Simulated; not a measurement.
NbRe: strain energy, fitted

NbRe, Cmmm, a = 3.186 Å, b = 4.541 Å, c = 4.511 Å. The structure is a Materials Project entry; whether it is the stable form wasn't checked. The program: PBE, PAW, 420 eV, Γ-centred 14×10×10 mesh on 4 atoms, Gaussian smearing 0.10 eV; no spin polarisation. Series: biaxial strain in the a-b plane, c and atoms relaxed; x is the strain in per cent. y is the free energy over the unstrained cell, V0 = 16.314 Å³/atom.

| x (%) | y (meV/atom) |
| --- | --- |
| -3.0 | 41.79 |
| -1.5 | ? |
| 0.0 | 0.00 |
| 1.5 | 8.84 |
| 3.0 | 33.85 |

Question: Fit y = c2 x² + c3 x³ to the other rows, turn c2 into a modulus, and predict the missing energy.

Answer: Least squares on the rows shown. y = 4.2006 x² − 0.14730 x³. In eV per unit strain² c2 is 42.01; M is the biaxial modulus (E = M V0 ε²): 42.01 × 160.2 / (16.314) = 412 GPa. At x = -1.5 the fit asked for gives 9.95 meV/atom. The run gave 10.12 meV/atom, so the fit is 0.17 meV/atom too low, 0.41 % of the span of the series, against an rms of 0.07 meV/atom on the fitted rows. With a term in x⁴ added, a fit to the same known rows (none to spare) predicts 9.83 meV/atom, further off still.

Spin–orbit coupling is left out, which can shift energies with elements as heavy as these.

Wall time of the runs with 4 atoms in the input, where recorded: PBE single point, 22 s; PBE cell relaxation (4 runs), 1.9 to 2.3 min each. They ran on one thread (processor not recorded). Each time covers all that its run computed. The program was a development build.
